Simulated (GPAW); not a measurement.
Runs of GPAW 26.7.0 on TiSe2. Symmetry: P-3m1, No. 164, trigonal system. Conventional cell: a = 3.536 Å, b = 3.536 Å, c = 6.004 Å, α = 90.00°, β = 90.00°, γ = 120.00°. Se (site symmetry 3m) has 3 Ti at 2.55 Å as nearest neighbours. Ti (site symmetry -3m) has 6 Se at 2.55 Å as nearest neighbours. 

| task | level | potentials or basis | spin | U | cell | k mesh | cutoff (eV) | smearing | band path | band points | spin axis theta (degrees) | spin axis phi (degrees) | ranks | grid spacing | mesh quality | pressure (GPa) | V0 of scaled cells (Å³/atom) | B0 (GPa) | largest force (eV/Å) |
| --- | --- | --- | --- | --- | --- | --- | --- | --- | --- | --- | --- | --- | --- | --- | --- | --- | --- | --- | --- |
| equation of state | vdW-DF-cx | GPAW PAW data sets (gpaw-data 1.2.1), pw | off | - | as given | 6 × 6 × 3 | 600 | fermi-dirac 0.05 eV | - | - | - | - | - | - | not flagged | - | 21.48 | (c) | - |
| single point | PBE+U | GPAW PAW data sets (gpaw-data 1.2.1), pw | off | Ti d U = 1 eV | volume scaled by 0.92 | 7 × 7 × 4 | 450 | fermi-dirac 0.01 eV | - | - | - | - | - | - | not flagged | (a) | - | - | (b) |
| band structure | PBE | SG15 ONCV 1.2, pw | off | - | as given | 6 × 6 × 3 | 1100 | fermi-dirac 0.05 eV | GMKGALHA,LM,KH | 100 | - | - | - | - | not flagged | 1.6 | - | - | 0.12 |
| band structure | PBEsol | PAW data sets generated in the run's folder for this functional, pw | SOC, no magnetisation | - | as given | 6 × 6 × 3 | 600 | fermi-dirac 0.05 eV | GMKGALHA,LM,KH | 60 | 0 | 0 | - | - | not flagged | -2.3 | - | - | 0.04 |
| band structure | LDA | the program's PAW data sets (release 1.2.1) made for this functional, pw | non-collinear, zero start, SOC | - | as given | 4 × 4 × 2 | 600 | fermi-dirac 0.05 eV | GMKGALHA,LM,KH | 80 | - | - | 4 | - | coarse | - | - | - | 0.18 |
| band structure | PBE | GPAW PAW data sets (gpaw-data 1.2.1), fd | off | - | as given | 6 × 6 × 3 | - | fermi-dirac 0.05 eV | GMKGALHA,LM,KH | 80 | - | - | - | 0.2 Å | not flagged | - | - | - | 0.11 |
| equation of state | PBE | GPAW PAW data sets (gpaw-data 1.2.1), fd | off | - | as given | 6 × 6 × 3 | - | fermi-dirac 0.05 eV | - | - | - | - | - | 0.16 Å | not flagged | - | 22.06 | 84 | - |
| band structure | vdW-DF2 | GPAW PAW data sets (gpaw-data 1.2.1), pw | SOC, no magnetisation | - | as given | 6 × 6 × 3 | 600 | fermi-dirac 0.05 eV | GMKGALHA,LM,KH | 80 | 90 | 45 | - | - | not flagged | - | - | - | (d) |
| band structure | C09-vdW | GPAW PAW data sets (gpaw-data 1.2.1), pw | SOC, no magnetisation | - | as given | 6 × 6 × 3 | 600 | fermi-dirac 0.05 eV | GMKGALHA,LM,KH | 60 | 90 | 0 | - | - | not flagged | - | - | - | 0.14 |

Question: Fill in the values left out.

Answer: (a) 10.6; (b) 1.10; (c) 86; (d) 0.59.

Caveats: some runs use coarse meshes; this functional lacks dispersion, which binds the layers, so the pressure and a relaxed spacing across them are unreliable (some runs); the PAW data sets were made with another functional, which shifts forces and pressure a little (some runs); spin-orbit coupling was added after a scalar SCF, so levels and gaps hold it while energy, forces, pressure and moments don't (some runs); the cell was scaled at fixed shape and fractional positions, which overstates the stiffness of a crystal with free parameters, most of all of layers and chains (some runs); the real-space grid adds noise to forces (some runs); the cutoff is short for stress and forces, so pressures can be off by a GPa or more (some runs).

Run times: 9 timed runs behind this (inputs of 3 atoms) needed 7.5 s to 7.7 min of wall time each (median 71 s), on 1 to 4 threads or MPI ranks of various AMD EPYC and Arm Neoverse processors. For example: PBE+U single point, 7.5 s on one thread; C09-vdW band structure with spin-orbit coupling, 28 s on one thread; vdW-DF2 band structure with spin-orbit coupling, 34 s on one thread; vdW-DF-cx equation of state, 71 s on one thread; PBE equation of state, 5.5 min on one thread; LDA band structure with spin-orbit coupling, 7.7 min on 4 MPI ranks. The times give a sense of scale, and aren't a controlled comparison. The hosts were shared with other jobs.
